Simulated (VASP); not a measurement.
# HgS (F-43m) in VASP: a series of runs

One crystal, HgS, is run at these levels: PBE; tasks: band structure.

Program: VASP 6.6.1. These are calculated values, not measurements. Logs are shortened: lines on timing, memory, paths and dates and some standing lists are left out, and cuts for length are marked.

### 1 The crystal as given

It takes space group F-43m (No. 216, cubic). Conventional cell: a = 5.852 Å, b = 5.852 Å, c = 5.852 Å, α = 90.00°, β = 90.00°, γ = 90.00°. Hg (site symmetry -43m) has 4 S at 2.53 Å as nearest neighbours. S (site symmetry -43m) is surrounded by 4 Hg at 2.53 Å.

Measurements of this composition are mostly on another form, of space group No. 152.

### 2 Band structure, PBE

INCAR

```
PREC = Accurate
ENCUT = 520
EDIFF = 1E-6
ISMEAR = -1
SIGMA = 0.05
LREAL = F
LASPH = T
NELM = 60
ALGO = Normal
ISIF = 2
LWAVE = F
LCHARG = F
GGA = PE
NBANDS = 16
```

KPOINTS

```
Automatic mesh
0
Gamma
  8 8 8
```

POSCAR

```
HgS
1.0
    0.0000000000      2.9258500000      2.9258500000
    2.9258500000      0.0000000000      2.9258500000
    2.9258500000      2.9258500000      0.0000000000
Hg S
1 1
Direct
    0.0000000000      0.0000000000      0.0000000000
    0.7500000000      0.7500000000      0.7500000000
```

KPOINTS_OPT

```
path GXWKGLUWLK,UX
20
line-mode
reciprocal
 0.0000000000  0.0000000000  0.0000000000  G
 0.5000000000  0.0000000000  0.5000000000  X

 0.5000000000  0.0000000000  0.5000000000  X
 0.5000000000  0.2500000000  0.7500000000  W

 0.5000000000  0.2500000000  0.7500000000  W
 0.3750000000  0.3750000000  0.7500000000  K

 0.3750000000  0.3750000000  0.7500000000  K
 0.0000000000  0.0000000000  0.0000000000  G

 0.0000000000  0.0000000000  0.0000000000  G
 0.5000000000  0.5000000000  0.5000000000  L

 0.5000000000  0.5000000000  0.5000000000  L
 0.6250000000  0.2500000000  0.6250000000  U

 0.6250000000  0.2500000000  0.6250000000  U
 0.5000000000  0.2500000000  0.7500000000  W

 0.5000000000  0.2500000000  0.7500000000  W
 0.5000000000  0.5000000000  0.5000000000  L

 0.5000000000  0.5000000000  0.5000000000  L
 0.3750000000  0.3750000000  0.7500000000  K

 0.6250000000  0.2500000000  0.6250000000  U
 0.5000000000  0.0000000000  0.5000000000  X
```

Potentials or basis: VASP PAW PBE potentials, release 64 (Hg, S).

Started as:

```sh
$ cat potpaw_PBE.64/Hg/POTCAR potpaw_PBE.64/S/POTCAR > POTCAR
$ mpirun -np 1 vasp_std > vasp.out
```

OUTCAR:

```text
PREC = Accurate
   ENCUT = 520
   EDIFF = 1E-6
   ISMEAR = -1
   LREAL = F
   LASPH = T
   NELM = 60
   ISIF = 2
   GGA = PE

 ion  position               nearest neighbor table
   1  0.000  0.000  0.000-   2 2.53   2 2.53   2 2.53   2 2.53
   2  0.750  0.750  0.750-   1 2.53   1 2.53   1 2.53   1 2.53

  LATTYP: Found a face centered cubic cell.
 ALAT       =     5.8517000000

  Lattice vectors:

 A1 = (   0.0000000000,   2.9258500000,   2.9258500000)
 A2 = (   2.9258500000,   0.0000000000,   2.9258500000)
 A3 = (   2.9258500000,   2.9258500000,   0.0000000000)

Analysis of symmetry for initial positions (statically):
=====================================================================
 Subroutine PRICEL returns:
 Original cell was already a primitive cell.

 Routine SETGRP: Setting up the symmetry group for a
 face centered cubic supercell.

 Subroutine GETGRP returns: Found 24 space group operations
 (whereof 24 operations were pure point group operations)
 out of a pool of 48 trial point group operations.

The static configuration has the point symmetry T_d .

Analysis of symmetry for dynamics (positions and initial velocities):
=====================================================================
 Subroutine PRICEL returns:
 Original cell was already a primitive cell.

 Routine SETGRP: Setting up the symmetry group for a
 face centered cubic supercell.

 Subroutine GETGRP returns: Found 24 space group operations
 (whereof 24 operations were pure point group operations)
 out of a pool of 48 trial point group operations.

The dynamic configuration has the point symmetry T_d .

 Subroutine INISYM returns: Found 24 space group operations
 (whereof 24 operations are pure point group operations),
 and found     1 'primitive' translations

----------------------------------------------------------------------------------------

                                     Primitive cell

  volume of cell :      50.0941

  direct lattice vectors                    reciprocal lattice vectors
     0.000000000  2.925850000  2.925850000    -0.170890510  0.170890510  0.170890510
     2.925850000  0.000000000  2.925850000     0.170890510 -0.170890510  0.170890510
     2.925850000  2.925850000  0.000000000     0.170890510  0.170890510 -0.170890510

  length of vectors
     4.137776751  4.137776751  4.137776751     0.295991047  0.295991047  0.295991047

  position of ions in fractional coordinates (direct lattice)
     0.000000000  0.000000000  0.000000000
     0.750000000  0.750000000  0.750000000

  ion indices of the primitive-cell ions
   primitive index   ion index
                 1           1
                 2           2

----------------------------------------------------------------------------------------

 KPOINTS: Automatic mesh

Automatic generation of k-mesh.
 Grid dimensions read from file:
 generate k-points for:    8    8    8

 Generating k-lattice:

  Cartesian coordinates                     Fractional coordinates (reciprocal lattice)
    -0.021361314  0.021361314  0.021361314     0.125000000  0.000000000  0.000000000
     0.021361314 -0.021361314  0.021361314     0.000000000  0.125000000  0.000000000
     0.021361314  0.021361314 -0.021361314     0.000000000  0.000000000  0.125000000

  Length of vectors
     0.036998881  0.036998881  0.036998881

  Shift w.r.t. Gamma in fractional coordinates (k-lattice)
     0.000000000  0.000000000  0.000000000

 Subroutine IBZKPT returns following result:
 ===========================================

 Found     29 irreducible k-points:

 Following reciprocal coordinates:
            Coordinates               Weight
  0.000000  0.000000  0.000000      1.000000
  0.125000  0.000000  0.000000      8.000000
  0.250000  0.000000  0.000000      8.000000
  0.375000  0.000000  0.000000      8.000000
  0.500000  0.000000  0.000000      4.000000
  0.125000  0.125000  0.000000      6.000000
[... 16 lines left out ...]
  0.500000  0.250000  0.125000     48.000000
 -0.375000  0.250000  0.125000     24.000000
 [... further k-points ...]
   k-points           NKPTS =     29   k-points in BZ     NKDIM =     29   number of bands    NBANDS=     16
   number of dos      NEDOS =    301   number of ions     NIONS =      2
   total plane-waves  NPLWV =  32768
   dimension x,y,z NGX =    32 NGY =   32 NGZ =   32
   dimension x,y,z NGXF=    64 NGYF=   64 NGZF=   64
   ions per type =               1   1
   NGX,Y,Z   is equivalent  to a cutoff of  12.86, 12.86, 12.86 a.u.
   NGXF,Y,Z  is equivalent  to a cutoff of  25.71, 25.71, 25.71 a.u.
 SYSTEM =  unknown system
   PREC   = accura    normal or accurate (medium, high low for compatibility)
   ISTART =      0    job   : 0-new  1-cont  2-samecut
   ICHARG =      2    charge: 1-file 2-atom 10-const
   ISPIN  =      1    spin polarized calculation?
   LNONCOLLINEAR =      F non collinear calculations
   LSORBIT =      F    spin-orbit coupling
   LASPH  =      T    aspherical Exc in radial PAW
   ENCUT  =  520.0 eV  38.22 Ry    6.18 a.u.   7.69  7.69  7.69*2*pi/ulx,y,z
   NELM   =     60;   NELMIN=  2; NELMDL= -5     # of ELM steps
   EDIFF  = 0.1E-05   stopping-criterion for ELM
   LREAL  =      F    real-space projection
   EDIFFG = 0.1E-04   stopping-criterion for IOM
   NSW    =      0    number of steps for IOM
   IBRION =     -1    ionic relax: 0-MD 1-quasi-New 2-CG
   NFREE  =      0    steps in history (QN), initial steepest desc. (CG)
   ISIF   =      2    stress and relaxation
   ISYM   =      2    0-nonsym 1-usesym 2-fastsym
   POTIM  = 0.5000    time-step for ionic-motion
   TEBEG  =    0.0;   TEEND  =   0.0 temperature during run
   PSTRESS=    0.0 pullay stress
   NELECT =      18.0000    total number of electrons
   NUPDOWN=      -1.0000    fix difference up-down
   EMIN   =  10.00;   EMAX   =-10.00  energy-range for DOS
   EFERMI =   0.00;   METHOD = LEGACY
   ISMEAR =    -1;   SIGMA  =   0.05  broadening in eV -4-tet -1-fermi 0-gaus
   EFERMI_NEDOS =   21; number of points for ismear=-14 and -15
   IALGO  =     38    algorithm
   IMIX   =      4    mixing-type and parameters
     AMIX     =   0.40;   BMIX     =  1.00
     AMIX_MAG =   1.60;   BMIX_MAG =  1.00
  volume/ion in A,a.u.               =      25.05       169.03
  Fermi-wavevector in a.u.,A,eV,Ry     =   1.163868  2.199391 18.430288  1.354588
  Thomas-Fermi vector in A             =   2.300412
   LORBIT       =      0    0 simple, 1 ext, 2 COOP (PROOUT), +10 PAW based schemes
   GGA     = PE    functional components
   LHFCALC =     F    Hartree Fock is set to
   AEXX    =    0.0000 exact exchange contribution
   IVDW    =     0    specifies the selected vdW correction
   LEPSILON=     F    determine dielectric tensor
   LRPA    =     F    only Hartree local field effects (RPA)
 non-spin polarized calculation
  energy-cutoff  :      520.00
  volume of cell :       50.09
 maximum number of plane-waves:      1365
   NGX = 15   NGY = 15   NGZ = 15

 number of electron      17.9999999 magnetization

 Free energy of the ion-electron system (eV)
  ---------------------------------------------------
  ext. energy  EPLUGINS =         0.00000000
  ---------------------------------------------------
  free energy    TOTEN  =        -4.50167186 eV

  energy without entropy =       -4.50105480  energy(sigma->0) =       -4.50136333

 E-fermi :   2.1965     XC(G=0):  -9.2968

 val. band max:        2.1392652585   @ k =   0.0000   0.0000   0.0000
 cond. band min:       2.9423153680   @ k =   0.1250   0.0000   0.0000
 fundamental gap:      0.8030501095
 Fermi energy:         2.1964972002

 k-point     1 :       0.0000    0.0000    0.0000
  band No.  band energies     occupation
      1     -11.1496      2.00000
      2      -4.9672      2.00000
      3      -4.9672      2.00000
      4      -4.9672      2.00000
      5      -4.0537      2.00000
      6      -4.0537      2.00000
[... 8 lines left out ...]
     15      13.7204      0.00000
     16      13.7204      0.00000

 k-point     2 :       0.1250    0.0000    0.0000
  band No.  band energies     occupation
      1     -11.0736      2.00000
      2      -4.9407      2.00000
      3      -4.9301      2.00000
      4      -4.9301      2.00000
      5      -4.0564      2.00000
      6      -4.0564      2.00000
[... 8 lines left out ...]
     15      13.1044      0.00000
     16      13.1044      0.00000

 k-point     3 :       0.2500    0.0000    0.0000
  band No.  band energies     occupation
      1     -10.8852      2.00000
      2      -4.8479      2.00000
      3      -4.8479      2.00000
      4      -4.7903      2.00000
      5      -4.0474      2.00000
      6      -4.0474      2.00000
[... 8 lines left out ...]
     15      12.8034      0.00000
     16      12.8572      0.00000

 k-point     4 :       0.3750    0.0000    0.0000
  band No.  band energies     occupation
      1     -10.6900      2.00000
      2      -4.7821      2.00000
      3      -4.7821      2.00000
      4      -4.3613      2.00000
      5      -4.0093      2.00000
      6      -4.0093      2.00000
[... 8 lines left out ...]
     15      13.4607      0.00000
     16      13.4607      0.00000

 k-point     5 :       0.5000    0.0000    0.0000
  band No.  band energies     occupation
      1     -10.6073      2.00000
      2      -4.7613      2.00000
      3      -4.7613      2.00000
      4      -3.9829      2.00000
      5      -3.9829      2.00000
      6      -3.6470      2.00000
[... 8 lines left out ...]
     15      14.2721      0.00000
     16      14.2721      0.00000

 k-point     6 :       0.1250    0.1250    0.0000
  band No.  band energies     occupation
      1     -11.0483      2.00000
      2      -4.9764      2.00000
      3      -4.8947      2.00000
      4      -4.8947      2.00000
      5      -4.0859      2.00000
      6      -4.0308      2.00000
[... 8 lines left out ...]
     15      13.5571      0.00000
     16      13.7188      0.00000
[... 267 lines left out ...]
 k-point    21 :       0.5000    0.5000    0.0000
  band No.  band energies     occupation
      1     -10.4261      2.00000
      2      -4.8330      2.00000
      3      -4.3350      2.00000
      4      -4.3350      2.00000
      5      -3.8941      2.00000
      6      -3.6226      2.00000
[... 8 lines left out ...]
     15      13.7225      0.00000
     16      15.2425      0.00000

 k-point    22 :       0.3750    0.2500    0.1250
  band No.  band energies     occupation
      1     -10.7424      2.00000
      2      -4.8487      2.00000
      3      -4.7175      2.00000
      4      -4.6457      2.00000
      5      -4.0943      2.00000
      6      -3.9719      2.00000
[... 8 lines left out ...]
     15      13.8658      0.00000
     16      15.3716      0.00000

 k-point    23 :       0.5000    0.2500    0.1250
  band No.  band energies     occupation
      1     -10.5846      2.00000
      2      -4.7308      2.00000
      3      -4.6604      2.00000
      4      -4.3606      2.00000
      5      -4.0091      2.00000
      6      -3.9109      2.00000
[... 8 lines left out ...]
     15      14.5422      0.00000
     16      14.7825      0.00000

 k-point    24 :      -0.3750    0.2500    0.1250
  band No.  band energies     occupation
      1     -10.5185      2.00000
      2      -4.7066      2.00000
      3      -4.6283      2.00000
      4      -4.1303      2.00000
      5      -4.0245      2.00000
      6      -3.5995      2.00000
[... 8 lines left out ...]
     15      14.0793      0.00000
     16      14.8412      0.00000

 [... further k-points ...]

------------------------ aborting loop because EDIFF is reached ----------------------------------------

  FORCE on cell =-STRESS in cart. coord.  units (eV):
  Direction    XX          YY          ZZ          XY          YZ          ZX
  --------------------------------------------------------------------------------------
  -------------------------------------------------------------------------------------
  Total        1.4305634      1.4305634      1.4305634      0.0000000     -0.0000000      0.0000000
  in kB       45.7542573     45.7542573     45.7542573      0.0000000     -0.0000000      0.0000000
  external PRESSURE =      45.7542573 kB  Pullay stress =       0.0000000 kB

 VOLUME and BASIS-vectors are now :
 -----------------------------------------------------------------------------
  energy-cutoff  :      520.00
  volume of cell :       50.09
      direct lattice vectors                 reciprocal lattice vectors
     0.000000000  2.925850000  2.925850000    -0.170890510  0.170890510  0.170890510
     2.925850000  0.000000000  2.925850000     0.170890510 -0.170890510  0.170890510
     2.925850000  2.925850000  0.000000000     0.170890510  0.170890510 -0.170890510

 POSITION                                       TOTAL-FORCE (eV/Angst)
 -----------------------------------------------------------------------------------
      0.00000      0.00000      0.00000         0.000000      0.000000      0.000000
      4.38877      4.38877      4.38877        -0.000000     -0.000000     -0.000000
 -----------------------------------------------------------------------------------
    total drift:                                0.000000      0.000000      0.000000

  FREE ENERGIE OF THE ION-ELECTRON SYSTEM (eV)
  ---------------------------------------------------
  free  energy   TOTEN  =        -4.5016718613 eV

  energy  without entropy=       -4.5010548035  energy(sigma->0) =       -4.50136333
```

Run time: 73 s. Hardware: 1 thread of Intel Xeon Platinum 8259CL at 2.50GHz (Skylake/Cascade Lake), shared host; peak memory 0.18 GiB.

Results:

| Quantity | Value |
| --- | --- |
| Free energy | -4.5017 eV |
| Pressure | 4.6 GPa |
| Band gap along the path | none (metal or under the smearing width) |

Levels at the corners of the path, in eV from the Fermi level:
```
point  band 7  band 8  band 9  band 10  band 11  band 12
    Γ   -0.50   -0.06   -0.06    -0.06     5.97     5.97
    X   -4.93   -2.40   -2.40     3.17     3.37     8.51
    X   -4.93   -2.40   -2.40     3.17     3.37     8.51
    W   -5.22   -2.89   -2.39     3.78     5.26     6.73
    W   -5.22   -2.89   -2.39     3.78     5.26     6.73
    K   -5.17   -2.94   -1.95     3.28     4.67     8.11
    K   -5.17   -2.94   -1.95     3.28     4.67     8.11
    Γ   -0.50   -0.06   -0.06    -0.06     5.97     5.97
    Γ   -0.50   -0.06   -0.06    -0.06     5.97     5.97
    L   -5.58   -1.04   -1.04     1.55     6.71     6.71
    L   -5.58   -1.04   -1.04     1.55     6.71     6.71
    U   -5.17   -2.94   -1.95     3.28     4.67     8.11
    U   -5.17   -2.94   -1.95     3.28     4.67     8.11
    W   -5.22   -2.89   -2.39     3.78     5.26     6.73
    W   -5.22   -2.89   -2.39     3.78     5.26     6.73
    L   -5.58   -1.04   -1.04     1.55     6.71     6.71
    L   -5.58   -1.04   -1.04     1.55     6.71     6.71
    K   -5.17   -2.94   -1.95     3.28     4.67     8.11
    U   -5.17   -2.94   -1.95     3.28     4.67     8.11
    X   -4.93   -2.40   -2.40     3.17     3.37     8.51
```

Caveat: spin-orbit coupling is left out, which moves the levels of the heavy elements.

### 3 Band structure, PBE, spin-orbit coupling, no magnetisation

INCAR

```
  PREC = Accurate
  ENCUT = 520
  EDIFF = 1E-6
  ISMEAR = -1
  SIGMA = 0.05
  LREAL = False
  LASPH = True
  NELM = 80
  ALGO = Normal
  ISIF = 2
  LWAVE = False
  LCHARG = False
  MAGMOM = 0 0 0 0 0 0
  LORBIT = 11
  LSORBIT = True
  GGA_COMPAT = False
  GGA = PE
```

KPOINTS

```
Automatic mesh
0
Gamma
  6 6 6
```

POSCAR is that of step 2.

KPOINTS_OPT is that of step 2.

Potentials or basis: VASP PAW PBE potentials, release 64 (Hg, S).

Started as:

```sh
$ cat potpaw_PBE.64/Hg/POTCAR potpaw_PBE.64/S/POTCAR > POTCAR
$ mpirun -np 1 vasp_ncl > vasp.out
```

Run time: 4.9 min. Hardware: 1 thread of Intel Xeon Platinum 8259CL at 2.50GHz (Skylake/Cascade Lake), shared host; peak memory 0.32 GiB.

Results (log left out):

```
Free energy                                           : -4.7810 eV
Pressure                                              : 4.1 GPa
Valence electrons inside the program's atomic spheres : Hg 10.52; S 3.67
```

### 4 For comparison

An earlier run on the cell as given: functional PBEsol; potentials or basis VASP PAW PBE potentials, release 64 (Hg, S); cutoff 520 eV; k mesh 8 × 8 × 8; occupations fermi-dirac, width 0.05 eV; no spin polarisation.

- Pressure: 1.2 GPa
- Band gap on the k mesh: none (metal or under the smearing width)

### 5 Summary

| task | level | spin | k mesh | ladder | pressure (GPa) |
| --- | --- | --- | --- | --- | --- |
| band structure | PBE | off | 8 × 8 × 8 | - | 4.6 |
| band structure | PBE | SOC, no magnetisation | 6 × 6 × 6 | - | 4.1 |
| single point | PBEsol | off | 8 × 8 × 8 | free | 1.2 |

Alike in all rows: potentials or basis VASP PAW PBE potentials, release 64 (Hg, S); cell as given; cutoff (eV) 520; smearing fermi-dirac 0.05 eV.

The pressure there spans 1.2 GPa (PBEsol) to 4.6 GPa (PBE); a positive pressure means that this level wants a larger cell, a negative one a smaller.

Caveats: spin-orbit coupling is left out, which moves the levels of the heavy elements (some runs); the PAW data sets were made with another functional, which shifts forces and pressure a little (some runs).

Absolute energies hang on the potentials; compare differences alone.
